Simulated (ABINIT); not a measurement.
Here is an ABINIT 10.8.3 (patched build) calculation.

Contents of run.abi:

```
# Datasets: one volume each
ndtset 7
getwfk -1
scalecart1 3*0.9795861087
scalecart2 3*0.9864848297
scalecart3 3*0.9932883884
scalecart4 3*1.0000000000
scalecart5 3*1.0066227096
scalecart6 3*1.0131594038
scalecart7 3*1.0196128224

# Pseudopotentials
pp_dirpath "./"
pseudos "Pb.LDA_PW-JTH.xml, S.LDA_PW-JTH.xml"

# Structure
acell 3.653659 3.653659 3.653659 Angstrom
rprim
     1.0000000000     0.0000000000     0.0000000000
     0.0000000000     1.0000000000     0.0000000000
     0.0000000000     0.0000000000     1.0000000000
ntypat 2
znucl 82 16
natom 2
typat 1 2
xred
     0.0000000000     0.0000000000     0.0000000000
     0.5000000000     0.5000000000     0.5000000000

# Plane-wave basis
ecut 22.0
pawecutdg 44.0

# k points
kptopt 1
ngkpt 7 7 7
nshiftk 1
shiftk 0.0 0.0 0.0

# Exchange and correlation
ixc 7

# Bands and occupations
nband 14
occopt 3
tsmear 0.05 eV

# SCF cycle
nstep 100
tolvrs 1.0e-9

# Output
iomode 3
prtwf 1
prtden 0
prteig 0
prtebands 0
enunit 1
```

Potentials or basis: JTH PAW LDA v2.0.

The run is started by

```console
$ abinit run.abi > log 2>&1
```

**Question.** Predict the equilibrium volume.

**Answer.** 22.10 Å³/atom (rough: see the caveat).

**Question.** Predict the bulk modulus.

**Answer.** 65 GPa (rough).

Energy against volume, from the lowest point:
```
volume (Å³/atom)  energy (meV/atom)
          22.924               0.00
          23.411               8.41
          23.899              20.16
          24.387              34.75
          24.874              51.87
          25.362              71.27
          25.850              92.80
```

Caveat: pressures at fixed basis lie under the slope of the energies; the minimum lies near or beyond the end of the volumes run. The run has no spin-orbit coupling, so splittings on Pb are missing.

Time and hardware: the LDA equation of state behind this (2 atoms in its input) took 62 s of wall time on one thread of Arm Neoverse V2. The host was shared with other jobs.
